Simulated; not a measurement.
# Sensitivity of the gradients in BH3NF3 to the input

Cell: a computed structure from the Materials Project (it need not be an observed phase).

```cif
data_BH3NF3
_symmetry_space_group_name_H-M 'Pbca'
_symmetry_Int_Tables_number 61
_cell_length_a 8.0004
_cell_length_b 9.4148
_cell_length_c 8.1117
_cell_angle_alpha 90.000
_cell_angle_beta 90.000
_cell_angle_gamma 90.000
loop_
_atom_site_label
_atom_site_type_symbol
_atom_site_symmetry_multiplicity
_atom_site_Wyckoff_symbol
_atom_site_fract_x
_atom_site_fract_y
_atom_site_fract_z
B B 8 c 0.8964 0.6692 0.1613
H9 H 8 c 0.7941 0.4881 0.0257
H17 H 8 c 0.7534 0.6420 0.9356
H25 H 8 c 0.6445 0.5923 0.0998
N N 8 c 0.7624 0.5922 0.0483
F41 F 8 c 0.0489 0.6735 0.0740
F49 F 8 c 0.8387 0.8071 0.1974
F57 F 8 c 0.9171 0.5902 0.3081
```

One atom of each set is listed.

Reference run. Method: Kohn–Sham DFT, PBE, plane waves and PAW, scalar-relativistic, 420 eV cutoff, Γ-centred 3×3×3 k-points, Fermi–Dirac smearing 0.02 eV.

**Question.** The input is changed as follows: `crystal.symmetry`: not typed → {detect: false}; `basis.ecutwfc`: not typed → 40.4 Ry. What happens to V_zz (10²¹ V/m²) and η?

**Answer.** 

```csv
site,V_zz reference,η reference,V_zz changed,η changed
B,-0.22,0.44,-0.22,0.45
H9,3.15,0.02,3.12,0.02
H17,3.11,0.01,3.08,0.01
H25,3.02,0.01,2.98,0.01
N,-2.53,0.05,-2.53,0.05
F41,14.89,0.06,14.97,0.06
F49,14.94,0.07,15.01,0.07
F57,14.65,0.13,14.73,0.13
```

The largest change of V_zz is on F41, from 14.89 to 14.97. In per cent, |V_zz| changes by -1 on H, 0 on N, +1 on F (all sites that start above 0.5). SCF iterations: 7 and 7.

On the reference run: The lattice is static: at room temperature NH₃ may turn and average the couplings of its hydrogen.

Time and hardware: of two timed runs behind this (inputs of 64 atoms), the shorter needed 3.3 min of wall time and the longer 13 min, on one thread of Arm Neoverse N1. Launch command: `dft run input.yaml --threads 1 --pin off --max-ram 3072MiB --backend cpu --events-out ev --progress --plain --runs-dir out`. The hosts were shared, so the times are rough. The program was a development build.
